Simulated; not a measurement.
ZrO2: energy along a strain

ZrO2, Fm-3m, a = 5.089 Å. This isn't the usual stable structure of the compound. The program: r2SCAN, PAW, 500 eV, Γ-centred 8×8×8 mesh on 3 atoms, Gaussian smearing 0.05 eV; no spin polarisation. Cell vectors (Å): 0.000 2.545 2.545; 2.545 0.000 2.545; 2.545 2.545 0.000. The cell is strained by x per cent times the pattern (0 0 1 0 0 0) in the order xx yy zz yz xz xy (engineering shears), with fractional coordinates held. y is the free energy over the start, V0 = 10.986 Å³/atom.

| x (%) | y (meV/atom) |
| --- | --- |
| -2.00 | ? |
| -1.50 | 4.43 |
| -1.00 | 1.95 |
| -0.50 | 0.48 |
| 0.00 | 0.00 |
| 0.50 | 0.49 |
| 1.00 | 1.92 |
| 1.50 | 4.28 |
| 1.75 | 5.80 |
| 2.00 | 7.54 |

**Question.** Fit y = c2 x² + c3 x³ to the other rows, get the stiffness along the pattern, and predict the missing energy.

**Answer.** Least squares on the rows shown. y = 1.934 x² − 0.02339 x³. The clamped-ion stiffness p·C·p = 2 × 19.34 eV × 160.2 / 10.986 Å³ = 564 GPa, which is C33 in these axes (C11 of the cubic crystal). At x = -2.00 the fit asked for gives 7.92 meV/atom. The run gave 7.94 meV/atom, so the fit is 0.02 meV/atom too low, a small miss on the scale of the series.

Cost: 10 of the runs behind this (r2SCAN single point; inputs of 3 atoms) took 3.2 to 12 s of wall time each (median 9.1 s), on 1 to 2 threads of Intel Xeon at 2.5 GHz (Skylake/Cascade Lake). The hosts were shared, so the times are rough. The program was a development build.
